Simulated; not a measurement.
# CdInGaS4 (database structure): how the settings move a single-point run

Question: which choices in the input matter for CdInGaS4 (database structure)?

Computed with an electronic-structure code (reference: DFT PBE, plane waves, PAW, scalar-relativistic, no spin polarisation, unless a step's input says otherwise).

## Step 1: Starting point

It takes space group P3m1 (No. 156, trigonal). The conventional cell has a = 3.947 Å, b = 3.947 Å, c = 12.828 Å, α = 90.00°, β = 90.00°, γ = 120.00°. S (site symmetry 3m) is surrounded by 3 Ga at 2.39 Å and 1 Cd at 2.50 Å. S (site symmetry 3m) has 1 Ga at 2.36 Å as nearest neighbours. Around Ga (site symmetry 3m) lie 4 S at 2.36 to 2.39 Å. In (site symmetry 3m) has 4 S at 2.48 to 2.74 Å as nearest neighbours. Around Cd (site symmetry 3m) lie 4 S at 2.47 to 2.50 Å. Around S (site symmetry 3m) lie 3 In at 2.74 Å. S (site symmetry 3m) is surrounded by 3 Cd at 2.47 Å and 1 In at 2.48 Å.

Coordinates:

```xyz
7
Lattice="3.9468 0.0000 0.0000 -1.9734 3.4181 0.0000 0.0000 0.0000 12.8285" Properties=species:S:1:pos:R:3 pbc="T T T"
S     0.0000    0.0000    4.3873
S    -0.0002    2.2788    1.3085
Ga   -0.0002    2.2788    3.6689
In   -0.0002    2.2788   10.3141
Cd    0.0000    0.0000    6.8889
S     1.9736    1.1392   11.8407
S    -0.0002    2.2788    7.8382
```

## Step 2: Reference

input.yaml

```yaml
crystal:
  lattice:
    - [3.946834, 0.0, 0.0]
    - [-1.973417, 3.418059, 0.0]
    - [0.0, 0.0, 12.828472]
  atoms:
    - { symbol: S, position: [0.0, 0.0, 0.342] }
    - { symbol: S, position: [0.3333, 0.6667, 0.102] }
    - { symbol: Ga, position: [0.3333, 0.6667, 0.286] }
    - { symbol: In, position: [0.3333, 0.6667, 0.804] }
    - { symbol: Cd, position: [0.0, 0.0, 0.537] }
    - { symbol: S, position: [0.6667, 0.3333, 0.923] }
    - { symbol: S, position: [0.3333, 0.6667, 0.611] }
  symmetry: { tolerance: 0.0003 }
kpoints:
  mp_grid: { grid: [5, 5, 2], shift: [0, 0, 0] }
magnetization:
  spin_polarized: false
scf:
  occupations: { method: fermi_dirac }
hamiltonian:
  pseudopotentials: { kind: paw }
  xc: pbe
basis:
  ecutwfc: 420
output:
  forces: true
  stress: true
  eigenvalues: true
```

Command:

```console
dft run input.yaml --threads 1 --pin off --max-ram 2560MiB --backend cpu --events-out ev --progress --plain --runs-dir out
```

Output, shortened:

```text
Warning: the atoms were moved onto the symmetric positions of the space group found under crystal.symmetry.tolerance 3.0e-4 (fractional; no operation is sought that the atoms, as they stand in a round, miss by more than twice it, and no atom is moved by as much as it), and the run uses [...]
Warning: RAYON_NUM_THREADS=1 ignored (pool sized by the plan → 1); use --threads N
[...]
Pseudopotentials: kind: paw
Pseudopotential: S, paw, valence charge 6, recommended cutoff 420 eV (normal), S.paw
Pseudopotential: Ga, paw, valence charge 13, recommended cutoff 420 eV (normal), Ga.paw
Pseudopotential: In, paw, valence charge 13, recommended cutoff 420 eV (normal), In.paw
Pseudopotential: Cd, paw, valence charge 20, recommended cutoff 420 eV (normal), Cd.paw
Functional definition: PBE
[...]
Crystal: 7 atoms, lattice volume = 173.063 Å³
Basis set: ecut = 420 eV, 3415 PW (Γ), exchange–correlation on 54×54×180 points (8 copies of the dense FFT grid, shifted against one another)
Bands: 42, of which v1, the nominal top of the filled ones, is band 35 counted from 1 (34 counted from 0)
Symmetry: 6 space group operations
Space group: P3m1 (ITA 156), of the structure as read, at distance tolerance 1.7e-3 Å
k-points: 10 of 50 (time reversal used)
[...]
SCF iter   1: F=—  HF=-21244.792324 eV  |F-HF|=—  |Δ(HF+E_count)|=         —  Δρ=1.43e-3  dr2=6.99e-3  ethr=1.77e-3  ⟨swp⟩=6.6  Hψ=1653  notcnv=0
[...]
SCF iter   8: F=-21244.794113 eV  HF=-21244.794113 eV  |F-HF|=5.08e-9  |Δ(HF+E_count)|=   4.71e-8  Δρ=1.69e-6  dr2=1.06e-8  ethr=1.43e-10  ⟨swp⟩=4.2  Hψ=1512  notcnv=0
[...]
SCF converged after 8 iterations
Free energy (F): -21244.794113 eV
[...]
E sigma→0 (E₀):  -21244.726892 eV
Entropy (-TS):   -0.134443 eV (-19.206 meV/atom)
Fermi energy:    7.024030 eV
[...]
--- Forces (eV/Å), atoms counted from 1 ---
  atom   1  S      0.00000000     0.00000000     0.64453787
  atom   2  S     -0.00000000     0.00000000     1.71120831
  atom   3  Ga     0.00000000    -0.00000000    -2.95352175
  atom   4  In    -0.00000000     0.00000000     2.94269053
  atom   5  Cd     0.00000000    -0.00000000    -0.23023167
  atom   6  S      0.00000000    -0.00000000    -1.98408061
  atom   7  S      0.00000000     0.00000000    -0.13061232
[...]
--- Stress (GPa, compression-positive) ---
        2.468253       0.000000       0.000000
        0.000000       2.468253      -0.000000
        0.000000      -0.000000      -2.542364
  P = ⅓ Tr σ = 0.7980 GPa (7.980 kbar)
--- Band table (eV; the first three rows and the last of 10) ---
[...]
```

Wall time 7.6 s (1 thread of Arm Neoverse V2, shared host); peak memory 0.4 GiB.

## Step 3: Changed: occupations.method tetrahedron, dr2_threshold 1.0e-06

input.yaml: that of step 2 with these lines changed.

```diff
@@ -19,3 +19,4 @@
 scf:
-  occupations: { method: fermi_dirac }
+  occupations: { method: tetrahedron }
+  convergence: { dr2_threshold: 1.0e-06 }
 hamiltonian:
```

Command:

```console
dft run input.yaml --threads 1 --pin off --max-ram 2560MiB --backend cpu --events-out ev --progress --plain --runs-dir out
```

Output, shortened:

```text
Warning: output.forces, output.stress, relax.cell or npt_langevin: where a Kohn–Sham band that disperses or a degenerate level is filled in part under the method tetrahedron, the forces or the stress that this run publishes need not agree with its energy (scf.occupations.method in the [...]
Warning: the atoms were moved onto the symmetric positions of the space group found under crystal.symmetry.tolerance 3.0e-4 (fractional; no operation is sought that the atoms, as they stand in a round, miss by more than twice it, and no atom is moved by as much as it), and the run uses [...]
Warning: scf.convergence.dr2_threshold = 1e-6 eV is looser than this run's default, which is 1e-7 eV or tighter. The error in the forces grows as the threshold's square root, so leave the key out unless less accurate forces are enough
Warning: output.stress: scf.convergence.dr2_threshold = 1e-6 eV is looser than the 7e-10 eV advised for a printed stress (1e-10 eV for each atom of the cell: 7). What an SCF threshold leaves in a stress goes as its square root, and in the free energy as the threshold itself, and one [...]
Warning: RAYON_NUM_THREADS=1 ignored (pool sized by the plan → 1); use --threads N
band count auto-derived: 43 (N_el = 70.0; filled up to band 35; 42 by the electrons, moments and atoms)
[...]
[... 2 set-up lines as earlier in the session ...]
[...]
[... 2 set-up lines as earlier in the session ...]
k-points: 10 of 50 (time reversal used)
[...]
SCF iter   1: F=—  HF=-21244.710777 eV  |F-HF|=—  |Δ(HF+E_count)|=         —  Δρ=5.57e-3  dr2=3.04e-1  ethr=1.77e-3  ⟨swp⟩=7.0  Hψ=1729  notcnv=0
[...]
SCF iter  11: F=-21244.708490 eV  HF=-21244.708490 eV  |F-HF|=5.20e-7  |Δ(HF+E_count)|=   1.26e-5  Δρ=7.39e-6  dr2=5.79e-7  ethr=1.43e-9  ⟨swp⟩=5.6  Hψ=1518  notcnv=0
[...]
SCF converged after 11 iterations
Stability not checked: this state was not tested for a lower state beside it, because cold or Methfessel-Paxton smearing, or corrected tetrahedra, fill the levels in a way that the test cannot read (fill_not_monotonic; see scf.lower_state_search)
Free energy (F): -21244.708490 eV
[...]
E sigma→0 (E₀):  -21244.708490 eV
Entropy (-TS):   -0.000084 eV (-0.012 meV/atom)
Fermi energy:    7.074419 eV
[...]
--- Forces (eV/Å), atoms counted from 1 ---
  atom   1  S      0.00000000     0.00000000     0.68026644
  atom   2  S     -0.00000000     0.00000000     1.72259292
  atom   3  Ga     0.00000000    -0.00000000    -3.02131136
  atom   4  In    -0.00000000     0.00000000     2.94612548
  atom   5  Cd     0.00000000    -0.00000000    -0.20542483
  atom   6  S     -0.00000000    -0.00000000    -2.00951287
  atom   7  S      0.00000000     0.00000000    -0.11241490
[...]
--- Stress (GPa, compression-positive) ---
        2.626104       0.000000       0.000000
        0.000000       2.626104      -0.000000
        0.000000      -0.000000      -2.676767
  P = ⅓ Tr σ = 0.8585 GPa (8.585 kbar)
--- Band table (eV; the first three rows and the last of 10) ---
[...]
```

Wall time 8.1 s (1 thread of Arm Neoverse V2, shared host); peak memory 0.4 GiB.

Changing the smearing and convergence setting moves the energy by +2.6 meV/atom (σ→0 values), and the largest force goes from 2.95 to 3.02 eV/Å. Cost: 11 SCF cycles against 8.

## Step 4: Changed: n_extra_bands 4, eigensolver.kind davidson, mixing.algorithm anderson, mixing.beta 0.9, mixing.ndim 8, basis.precision f64

input.yaml: that of step 2 with these lines changed.

```diff
@@ -20,2 +20,5 @@
   occupations: { method: fermi_dirac }
+  n_extra_bands: 4
+  eigensolver: { kind: davidson }
+  mixing: { algorithm: anderson, beta: 0.9, ndim: 8 }
 hamiltonian:
@@ -25,2 +28,3 @@
   ecutwfc: 420
+  precision: f64
 output:
```

Command:

```console
dft run input.yaml --threads 1 --pin off --max-ram 2560MiB --backend cpu --events-out ev --progress --plain --runs-dir out
```

Output, shortened:

```text
Warning: the atoms were moved onto the symmetric positions of the space group found under crystal.symmetry.tolerance 3.0e-4 (fractional; no operation is sought that the atoms, as they stand in a round, miss by more than twice it, and no atom is moved by as much as it), and the run uses [...]
Warning: RAYON_NUM_THREADS=1 ignored (pool sized by the plan → 1); use --threads N
scf.n_extra_bands = 4 over 35 filled bands (N_el = 70.0): the run solves 39 bands
[...]
[... 6 set-up lines as earlier in the session ...]
[...]
Crystal: 7 atoms, lattice volume = 173.063 Å³
[...]
SCF converged after 8 iterations
Stability not checked: this state was not tested for a lower state beside it, because the mixer in use, unlike msr1, does not test its closes by its own steps (another_mixer; see scf.mixing.algorithm and scf.lower_state_search)
Free energy (F): -21244.794113 eV
[...]
E sigma→0 (E₀):  -21244.726892 eV
Entropy (-TS):   -0.134442 eV (-19.206 meV/atom)
Fermi energy:    7.024023 eV
[...]
--- Forces (eV/Å), atoms counted from 1 ---
  atom   1  S      0.00000000     0.00000000     0.64454378
  atom   2  S     -0.00000000     0.00000000     1.71121304
  atom   3  Ga    -0.00000000    -0.00000000    -2.95353376
  atom   4  In     0.00000000     0.00000000     2.94265895
  atom   5  Cd     0.00000000    -0.00000000    -0.23018428
  atom   6  S     -0.00000000    -0.00000000    -1.98411748
  atom   7  S      0.00000000     0.00000000    -0.13057822
[...]
--- Stress (GPa, compression-positive) ---
        2.468262       0.000000       0.000000
        0.000000       2.468262      -0.000000
        0.000000      -0.000000      -2.542488
  P = ⅓ Tr σ = 0.7980 GPa (7.980 kbar)
--- Band table (eV; the first three rows and the last of 10) ---
[...]
```

Wall time 13 s (1 thread of Arm Neoverse V2, shared host); peak memory 0.4 GiB.

Energy and cycle count are those of the reference, so the change (band count, solver, mixing and arithmetic precision) left the result and the number of cycles as they were. Cost: 13 s against 7.6 s.

## Step 5: Changed: pseudopotentials.kind nc, pseudopotentials.accuracy standard, ecutrho_ratio 9, accuracy low

input.yaml: that of step 2 with these lines changed.

```diff
@@ -21,3 +21,3 @@
 hamiltonian:
-  pseudopotentials: { kind: paw }
+  pseudopotentials: { kind: nc, accuracy: standard }
   xc: pbe
@@ -25,2 +25,3 @@
   ecutwfc: 420
+  ecutrho_ratio: 9
 output:
@@ -29 +30,6 @@
   eigenvalues: true
+  write_density: true
+  write_potential: true
+  elf: true
+  volumetric_format: npy
+accuracy: low
```

Command:

```console
dft run input.yaml --threads 1 --pin off --max-ram 2560MiB --backend cpu --events-out ev --progress --plain --runs-dir out
```

Output, shortened:

```text
Warning: the atoms were moved onto the symmetric positions of the space group found under crystal.symmetry.tolerance 3.0e-4 (fractional; no operation is sought that the atoms, as they stand in a round, miss by more than twice it, and no atom is moved by as much as it), and the run uses [...]
Warning: basis.ecutwfc = 420 eV is below the records' recommended 1387.780699 eV, and the density's cutoff is lower with it unless basis.ecutrho_ratio is high enough to keep the records' density cutoff: compare with a run at a higher cutoff
Warning: basis.ecutrho_ratio = 9 (ecutrho = 3780 eV) is below the records' recommended 5551.122794 eV
Warning: RAYON_NUM_THREADS=1 ignored (pool sized by the plan → 1); use --threads N
[...]
Pseudopotentials: kind: nc
Pseudopotential: S, nc, valence charge 6, recommended cutoff 770 eV (normal), S.nc.paw (PseudoDojo's, or run here from an input of PseudoDojo's; its table is named by hamiltonian.pseudopotentials.accuracy)
Pseudopotential: Ga, nc, valence charge 13, recommended cutoff 1088.45545 eV (normal), Ga.nc.paw (PseudoDojo's, or run here from an input of PseudoDojo's; its table is named by hamiltonian.pseudopotentials.accuracy)
[...]
[... 2 set-up lines as earlier in the session ...]
k-points: 10 of 50 (time reversal used)
[...]
SCF iter   1: F=—  HF=-9682.421560 eV  |F-HF|=—  |Δ(HF+E_count)|=         —  Δρ=3.32e-1  dr2=6.60e1  ethr=3.10e-3  ⟨swp⟩=6.9  Hψ=1926  notcnv=0
[...]
SCF iter  13: F=-9653.347308 eV  HF=-9653.347308 eV  |F-HF|=2.73e-8  |Δ(HF+E_count)|=   2.72e-8  Δρ=3.26e-6  dr2=4.01e-8  ethr=1.43e-10  ⟨swp⟩=16.3  Hψ=5805  notcnv=0
[...]
SCF converged after 13 iterations
Free energy (F): -9653.347308 eV
[...]
E sigma→0 (E₀):  -9653.277105 eV
Entropy (-TS):   -0.140406 eV (-20.058 meV/atom)
Fermi energy:    7.219231 eV
[...]
--- Forces (eV/Å), atoms counted from 1 ---
  atom   1  S      0.00000000     0.00000000     0.79388290
  atom   2  S     -0.00000000     0.00000000     1.47190719
  atom   3  Ga     0.00000000    -0.00000000    -2.46985469
  atom   4  In     0.00000000     0.00000000     2.93800442
  atom   5  Cd    -0.00000000    -0.00000000    -0.41084953
  atom   6  S     -0.00000000    -0.00000000    -1.95697932
  atom   7  S      0.00000000     0.00000000    -0.36628035
[...]
--- Stress (GPa, compression-positive) ---
        0.368071      -0.000000       0.000000
        0.000000       0.368071      -0.000000
        0.000000      -0.000000      -4.050707
  P = ⅓ Tr σ = -1.1049 GPa (-11.049 kbar)
--- Band table (eV; the first three rows and the last of 10) ---
[...]
```

Wall time 15 s (1 thread of Arm Neoverse V2, shared host); peak memory 0.42 GiB.

After a change of potentials the difference of the totals has no physical meaning; the pressure goes from 0.8 to -1.1 GPa. The numerical grids and accuracy level changed too. The cutoff is far under what these potentials recommend, so these values carry a basis error that can be large.

## Step 6: Variant: starting moments, spin_polarized true, preconditioner kerker_dos

input.yaml

```yaml
crystal:
  lattice:
    - [3.946834, 0.0, 0.0]
    - [-1.973417, 3.418059, 0.0]
    - [0.0, 0.0, 12.828472]
  atoms:
    - { symbol: S, position: [0.0, 0.0, 0.342], spin: -0.5 }
    - { symbol: S, position: [0.3333, 0.6667, 0.102], spin: -0.5 }
    - { symbol: Ga, position: [0.3333, 0.6667, 0.286], spin: -4.0 }
    - { symbol: In, position: [0.3333, 0.6667, 0.804], spin: 4.0 }
    - { symbol: Cd, position: [0.0, 0.0, 0.537], spin: 2.0 }
    - { symbol: S, position: [0.6667, 0.3333, 0.923], spin: 4.0 }
    - { symbol: S, position: [0.3333, 0.6667, 0.611], spin: -4.0 }
  symmetry: { tolerance: 0.0003 }
kpoints:
  mp_grid: { grid: [5, 5, 2], shift: [0, 0, 0] }
magnetization:
  spin_polarized: true
scf:
  occupations: { method: fermi_dirac }
  mixing: { preconditioner: kerker_dos }
hamiltonian:
  pseudopotentials: { kind: paw }
  xc: pbe
basis:
  ecutwfc: 420
output:
  forces: true
  stress: true
  eigenvalues: true
```

Command:

```console
dft run input.yaml --threads 1 --pin off --max-ram 2560MiB --backend cpu --events-out ev --progress --plain --runs-dir out
```

Output, shortened:

```text
Warning: the atoms were moved onto the symmetric positions of the space group found under crystal.symmetry.tolerance 3.0e-4 (fractional; no operation is sought that the atoms, as they stand in a round, miss by more than twice it, and no atom is moved by as much as it), and the run uses [...]
Warning: RAYON_NUM_THREADS=1 ignored (pool sized by the plan → 1); use --threads N
[...]
[... 6 set-up lines as earlier in the session ...]
[...]
Crystal: 7 atoms, lattice volume = 173.063 Å³
Basis set: ecut = 420 eV, 3415 PW (Γ), exchange–correlation on 54×54×180 points (8 copies of the dense FFT grid, shifted against one another)
[...]
SCF converged after 24 iterations
Magnetization: -0.4007 μB (34.7996 up, 35.2004 down)
Absolute magnetization: 0.4677 μB (∫|ρ↑−ρ↓|, with the PAW one-centre terms)
Spin contamination: 0.0322 ħ² per cell (⟨S²⟩ above its minimum at these occupations)
[...]
Free energy (F): -21244.798462 eV
[...]
E sigma→0 (E₀):  -21244.740457 eV
Entropy (-TS):   -0.116010 eV (-16.573 meV/atom)
Fermi energy:    7.036371 eV
[...]
--- Forces (eV/Å), atoms counted from 1 ---
  atom   1  S      0.00000000     0.00000000     0.62456857
  atom   2  S      0.00000000     0.00000000     1.68974168
  atom   3  Ga     0.00000000    -0.00000000    -2.89634238
  atom   4  In     0.00000000     0.00000000     2.93779122
  atom   5  Cd     0.00000000    -0.00000000    -0.22901697
  atom   6  S      0.00000000    -0.00000000    -1.99484241
  atom   7  S      0.00000000     0.00000000    -0.13190457
[...]
--- Stress (GPa, compression-positive) ---
        2.487624       0.000000       0.000000
        0.000000       2.487624      -0.000000
        0.000000      -0.000000      -2.417302
  P = ⅓ Tr σ = 0.8526 GPa (8.526 kbar)
--- Band table (eV; the first three rows and the last of 20) ---
[...]
```

Run time: 39 s. Hardware: 1 thread of Arm Neoverse V2, shared host; peak memory 0.5 GiB.

Changing the spin polarisation and mixing moves the energy by -0.6 meV/atom, and the absolute moment goes from 0.00 to 0.47 μB. The runs ended in different states; this one is the lower. Cost: 24 SCF cycles against 8, 39 s against 7.6 s.

## Step 7: Comparison

```tsv
run	ending	energy change	pressure (GPa)	gap (eV)	abs. moment (μB)	force (eV/Å)	cycles	time
reference	converged	0	0.8	0.00	0.00	2.95	8	7.6 s
1: occupations.method tetrahedron, dr2_threshold 1.0e-06	converged	+2.6 meV/atom (σ→0)	0.9	0.00	0.00	3.02	11	8.1 s
2: n_extra_bands 4, eigensolver.kind davidson, mixing.algorithm anderson, mixing.beta 0.9, mixing.ndim 8, basis.precision f64	converged	0.0 meV/atom	0.8	0.00	0.00	2.95	8	13 s
3: pseudopotentials.kind nc, pseudopotentials.accuracy standard, ecutrho_ratio 9, accuracy low	converged	not comparable	-1.1	0.00	0.00	2.94	13	15 s
4: starting moments, spin_polarized true, preconditioner kerker_dos	converged	-0.6 meV/atom	0.9	-	0.47	2.94	24	39 s
```

Times don't compare one to one where runs were asked for different outputs or read a saved state (see the inputs); cycles may leave out searches for a lower state.

Residual by cycle in the longest SCF loop of each run; runs are numbered as in the table. The quantity is the density residual dr2, in eV.

```tsv
cycle	reference	run 1	run 2	run 3	run 4
1	0.00699	0.304	0.00887	66	3.02
3	3.2e-4	0.00965	1.6e-4	6.15	1.22
5	3.9e-6	0.00933	6.2e-6	0.286	0.0463
7	1.7e-7	0.00191	1.1e-7	0.0436	0.00489
9	-	4.8e-6	-	2.3e-4	2.7e-4
11	-	5.8e-7	-	6.0e-6	4.9e-5
14	-	-	-	-	4.9e-6
16	-	-	-	-	1.7e-5
18	-	-	-	-	6.3e-5
20	-	-	-	-	2.7e-6
22	-	-	-	-	1.1e-7
24	-	-	-	-	1.0e-9
```

Semilocal functionals close small gaps, so the missing gap need not be the real solid's. Run 3 ran under the cutoff that the potentials recommend, as the log warns, so basis error is mixed into its values, and swamps them where the cutoff is far short.

The reference has limits of its own: its mesh is coarse for a cell with so small a gap or none; the cell is far from equilibrium (forces up to 3.0 eV/Å), so its values aren't those of the relaxed material.
